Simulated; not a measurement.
A plane-wave DFT run (scalar-relativistic PAW potentials unless the input names others): input and command.

```yaml
crystal:
  lattice:
    - [3.107617954, 0.0, 0.0]
    - [-1.553808977, 2.6912760934, 0.0]
    - [0.0, 0.0, 4.803596101]
  atoms:
    - { symbol: Nb, position: [0.6666666667, 0.3333333333, 0.2513211187] }
    - { symbol: Nb, position: [0.3333333333, 0.6666666667, 0.7486788813] }
    - { symbol: "N", position: [0.0, 0.0, 0.5] }
basis:
  ecutwfc: 420
kpoints:
  mp_grid: { grid: [18, 18, 10] }
hamiltonian:
  xc: pbe
scf:
  occupations: { method: fermi_dirac, width: 0.3 }
  n_extra_bands: 0
  max_iter: 75
output:
  forces: true
  eigenvalues: true
  stress: true
```

```bash
dft run input.yaml --threads 1 --pin off --max-ram 2560MiB --backend cpu --events-out ev --progress --plain --runs-dir out
```

**Question.** Will this input run?

**Answer.** The program refuses it, because of too few bands (scf.n_extra_bands: not typed → 0). Also changed, but not at fault: scf.occupations: {"method": "gaussian", "width": 0.1} → {"method": "fermi_dirac", "width": 0.3}. With the sound run's settings it is accepted.

Abridged log:
```
Error: inconsistent input (scf.n_extra_bands, scf.occupations.method): n_bands = 16 leaves no empty band above the 16 bands per channel that the deck's 31 electrons occupy, and the occupations search for the Fermi level (a smearing at a finite width, or tetrahedra): a level found among occupied bands alone can fill a metal as an insulator; raise scf.n_extra_bands until at least 17 bands are solved (omitted, it auto-derives to 22) (see scf.n_extra_bands in the input reference)
```